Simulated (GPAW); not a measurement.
The system is PbO (Litharge).

```xyz
4
Lattice="3.9900 0.0000 0.0000 0.0000 3.9900 0.0000 0.0000 0.0000 5.0100" Properties=species:S:1:pos:R:3 pbc="T T T"
Pb    1.9950    0.0000    3.8076
Pb    0.0000    1.9950    1.2024
O     1.9950    1.9950    0.0000
O     0.0000    0.0000    0.0000
```

Base run:

```yaml
Program: GPAW 26.7.0
Functional: vdW-DF
Potentials_or_basis: GPAW PAW data sets (gpaw-data 1.2.1)
Cutoff: 800 eV
Basis: pw
k_mesh: 4 × 4 × 4
Occupations: fermi-dirac, width 0.05 eV
Spin: spin-orbit coupling, no magnetisation
```

Its results: band gap on the k mesh 1.17 eV, indirect (least direct gap 2.17 eV); largest force 0.413 eV/Å.

Task: The run is repeated on the same cell with these changes: functional from vdW-DF to optPBE-vdW; spin axis theta (degrees) from 0 to 90. What comes out?

Result: Band gap on the k mesh 1.12 eV, indirect (least direct gap 2.12 eV); largest force 0.206 eV/Å.

Caveats: spin-orbit coupling was added after a scalar SCF, so levels and gaps hold it while energy, forces, pressure and moments don't; this program's spin-orbit splittings come out too wide for heavy elements; the PAW data sets were made with another functional, which shifts forces and pressure a little.

Not every run made on this cell is shown here.

Wall time of the runs with 4 atoms in the input: optPBE-vdW band structure, 88 s on one thread of AMD EPYC 9R45 (Zen 5); vdW-DF band structure, 3.9 min on one thread of Arm Neoverse V1. Each time covers all that its run computed. The hosts were shared, so the times are rough.
